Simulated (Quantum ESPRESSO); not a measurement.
BaMn2Bi2 under changes of volume

One of the cells (29.379 Å³/atom); the others are scaled copies at fixed shape and fractional positions:

```
Bi Ba Mn
1.0
    -2.24629    2.24629    7.27818
     2.24629   -2.24629    7.27818
     2.24629    2.24629   -7.27818
Bi Ba Mn
2 1 2
Cartesian
  0.0000 0.0000 9.2173
  0.0000 0.0000 5.3391
  0.0000 0.0000 0.0000
  0.0000 2.2463 3.6391
  2.2463 0.0000 3.6391
```

The cell is a database's computed one.

```yaml
Program: Quantum ESPRESSO 7.5
Functional: LDA
Potentials_or_basis: PseudoDojo 0.4.1 SR LDA standard
Cutoff: 1306 eV
Density_cutoff: 5225 eV
k_mesh: 3 × 3 × 3
Occupations: fermi-dirac, width 0.05 eV
Spin: collinear spin, ferromagnetic start
Starting_moments: "[0.0, 0.0, 0.0, 4.0, 4.0] μB"
```

```csv
volume (Å³/atom),energy over the lowest point (meV/atom),pressure (GPa),moment (μB per cell),largest force (eV/Å)
27.617,0.00,-3.1,7.26,0.263
28.204,12.41,-3.9,7.38,0.320
28.792,27.79,-4.6,7.47,0.391
29.379,45.73,-5.2,7.56,0.459
29.967,65.78,-5.7,7.65,0.518
30.555,87.64,-6.1,7.76,0.563
31.142,?,?,?,?
```

Question: What does the run at 31.142 Å³/atom give?

Answer: Energy over the lowest point 110.86 meV/atom; pressure -6.4 GPa; moment 7.90 μB per cell; largest force 0.593 eV/Å.

Worked out: A Birch-Murnaghan fit of order 3 (a polynomial in V^(-2/3)) to the other rows has no minimum within the range. It gives 110.94 meV/atom at 31.142 Å³/atom, against the run's 110.86, and -dE/dV = -6.5 GPa, against -6.4. A parabola through the other rows of the moment, of slope 0.155 μB per Å³/atom there, extrapolates to 7.84 μB, against the run's 7.90.

Energies are extrapolated to zero smearing.

Caveats: all runs use coarse meshes; this release of the barium file is off.

Cost: 7 timed runs behind this (LDA single point; inputs of 5 atoms) took 3.7 to 3.8 min of wall time each (median 3.7 min), on 2 MPI ranks of Arm Neoverse V2. Launch command: `OMP_NUM_THREADS=1 mpirun -n 2 pw.x -nk 2 -in pw.in > pw.out`. The hosts were shared, so the times are rough.
